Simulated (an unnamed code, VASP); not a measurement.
**MgO2: VASP beside the unnamed code**

```
Mg O
1.0
     4.82861    0.00000    0.00000
     0.00000    4.82861    0.00000
     0.00000    0.00000    4.82861
Mg O
4 8
Direct
  0.00000 0.00000 0.00000
  0.50000 0.00000 0.50000
  0.50000 0.50000 0.00000
  0.00000 0.50000 0.50000
  0.58942 0.91058 0.08942
  0.91058 0.08942 0.58942
  0.08942 0.58942 0.91058
  0.41058 0.41058 0.41058
  0.58942 0.58942 0.58942
  0.91058 0.41058 0.08942
  0.08942 0.91058 0.41058
  0.41058 0.08942 0.91058
```

The cell is a database's computed one.

Alike in both runs: task relaxation of cell and atoms; functional RPBE; dispersion D4; k mesh 6 × 6 × 6; occupations fermi-dirac, width 0.05 eV; no spin polarisation.

|  | VASP | unnamed code |
| --- | --- | --- |
| version | VASP 6.6.1 | unnamed code |
| potentials or method | VASP PAW PBE potentials, release 64 (Mg, O) | unnamed-code PAW |
| plane-wave cutoff (eV) | 600 | 420 |
| valence electrons in the cell | 56 | 88 |

```tsv
	VASP	unnamed code	unnamed code less VASP
relaxed volume (Å³/atom)	9.62	9.69	+0.070
relaxed cell length with the largest relative difference (Å)	4.869	4.880	+0.0118
energy change over the relaxation (meV/atom)	-3	-4	-1.3
```

The two sets of potentials don't hold the same shells in valence.

Caveats: the PAW data sets were made with another functional, which shifts forces and pressure a little (VASP); the plane-wave basis is chosen anew once the cell has moved, so the energies of steps on either side of that aren't comparable (unnamed code); the pressure holds a Pulay correction of +0.7 GPa for the finite cutoff (unnamed code); the PAW data sets come from PBE, with cores solved anew for the run's functional, which leaves a small shift of forces and pressure (unnamed code). A k mesh can miss the band edges.

How long it took:

- unnamed code: 13 s of wall time on 4 threads of an Intel Xeon Platinum 8488C (Sapphire Rapids), started by `dft run input.yaml --threads 4 --pin off --max-ram 11264MiB --backend cpu --events-out ev --progress --plain --runs-dir out`.

Each run was timed once on a host shared with other jobs, which can slow it. The unnamed code's time covers its whole relaxation, of 7 steps. The unnamed code was a development build. These times show the scale of the cost.
